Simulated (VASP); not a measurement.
Crystal: GdMg.

```
CELL_PARAMETERS angstrom
3.82400 0.00000 0.00000
0.00000 3.82400 0.00000
0.00000 0.00000 3.82400
ATOMIC_POSITIONS crystal
Gd 0.00000 0.00000 0.00000
Mg 0.50000 0.50000 0.50000
```

* Program: VASP 6.6.1
* Task: single point
* Functional: PBEsol
* Potentials or basis: VASP PAW PBE potentials, release 64 (Gd_3, Mg_sv), 4f in core
* Cutoff: 900 eV
* k mesh: 12 × 12 × 12
* Occupations: gaussian, width 0.05 eV
* Spin: collinear spin, ferromagnetic start
* Starting moments: [7.0, 0.0] μB

On this cell: pressure -2.2 GPa; largest force zero by symmetry; net moment 0.00 μB per cell; band gap on the k mesh none (metal or under the smearing width).

The same run follows on a disturbed copy (grid = ENCUT=900 k=12x12x12 ISMEAR=0 SIGMA=0.05 PREC=Accurate EDIFF=1e-08 LREAL=False ADDGRID=False LASPH=True; atoms moved at random, drawn with an rms of 0.1 Å):

```
CELL_PARAMETERS angstrom
3.82400 0.00000 0.00000
0.00000 3.82400 0.00000
0.00000 0.00000 3.82400
ATOMIC_POSITIONS crystal
Gd 0.00197 0.97611 0.96547
Mg 0.49984 0.51750 0.51056
```

What does the disturbed cell give?

The energy (extrapolated to zero smearing) moves by +44.5 meV/atom; pressure -1.6 GPa; largest force 0.774 eV/Å; net moment 0.00 μB per cell; band gap on the k mesh none (metal or under the smearing width).

Forces on the atoms (eV/Å):
```
Gd  -0.028  0.525  0.567
Mg   0.028 -0.525 -0.567
```

Stress tensor (GPa, compression positive):
```
-1.42 -0.03 -0.03
-0.03 -1.72  0.63
-0.03  0.63 -1.78
```

Caveats: the PAW data sets were made with another functional, which shifts forces and pressure a little; spin-orbit coupling is left out, which moves the levels of the heavy elements; the 4f electrons are frozen in the core as for a trivalent ion, so they carry no moment and show no levels.

Of two timed runs behind this (PBEsol single point; inputs of 2 atoms), the shorter needed 2.8 min of wall time and the longer 27 min, on one MPI rank of Intel Xeon Platinum 8559C (Emerald Rapids). Launch command: `mpirun -np 1 vasp_std > vasp.out`. The hosts were shared with other jobs, which can slow a run.
